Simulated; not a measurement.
input.yaml

```yaml
crystal:
  lattice:
    - [-1.6389703696, 1.6389703696, 1.4093332852]
    - [1.6389703696, -1.6389703696, 1.4093332852]
    - [1.6389703696, 1.6389703696, -1.4093332852]
  atoms:
    - { symbol: Si, position: [0.0, 0.0, 0.0] }
basis:
  ecutwfc: 420
kpoints:
  mp_grid: { grid: [20, 20, 20] }
hamiltonian:
  xc: pbe
scf:
  occupations: { method: gaussian, width: 0.1 }
output:
  forces: true
  stress: true
  eigenvalues: true
```

It can be run as
```bash
dft run input.yaml --threads 1 --pin off --backend cpu --events-out ev --progress --plain --runs-dir out  # memory cap (--max-ram) not shown
```

All numbers below come from DFT PBE, scalar-relativistic, plane waves, PAW.

From the run's log, abridged (final results; tables in files aren't shown):

```
SCF 1 converged in 6 iterations: F = -635.312967 eV  dr2 = 1.61e-10
SCF converged after 6 iterations
Free energy (F): -635.312967 eV
Harris-Foulkes:  -635.312967 eV  (|F-HF|=6.83e-11)
Internal energy: -635.310310 eV  (E = F + TS)
E sigma→0 (E₀):  -635.311639 eV
Entropy (-TS):   -0.002657 eV (-2.657 meV/atom)
Fermi energy:    10.024002 eV
--- Per-component energies (eV) ---
  E_band       = 18.152158
  E_kinetic    = 40.134104
  E_local      = 0.872429  (includes V_loc(G=0)·N_el)
  E_nonlocal   = 25.294719
  E_hartree    = 0.532495
  E_xc         = -55.672833
  E_vxc        = -47.371672  (∫ρ·V_xc dr)
  E_paw        = -512.085031  (= ΣΔE_a)
  E_vpaw       = -1.842431  (= ΣTr[D̂ρ^β])
  E_aug_tail   = 0.000007  (compensation charges beyond the density's cutoff)
  E_ewald      = -134.386201
  E_smearing   = -0.002657  (= −TS)
--- Forces (eV/Å), atoms counted from 1 ---
  atom   1  Si     0.00000000     0.00000000     0.00000000
--- Stress (GPa, compression-positive) ---
       -2.687772       0.000000       0.000000
        0.000000      -2.687772       0.000000
        0.000000       0.000000      -5.431013
  P = ⅓ Tr σ = -3.6022 GPa (-36.022 kbar)
--- Band table (eV; the first three rows and the last of 641) ---
  k-point 0: bands = ["-3.9315", "20.0390", "20.0390", "20.1999", "22.0831", "23.5776"]
  k-point 1: bands = ["-3.8641", "18.4252", "20.0626", "21.4184", "21.6112", "23.5706"]
  k-point 2: bands = ["-3.6621", "16.5260", "20.1283", "20.8078", "22.2334", "23.2997"]
  k-point 640: bands = ["8.2527", "8.2527", "9.1233", "11.7858", "12.5690", "15.0318"]
```

The run converged.

Timing: the PBE single point behind this needed 3.1 s of wall time on one thread (processor not recorded). The program was a development build.
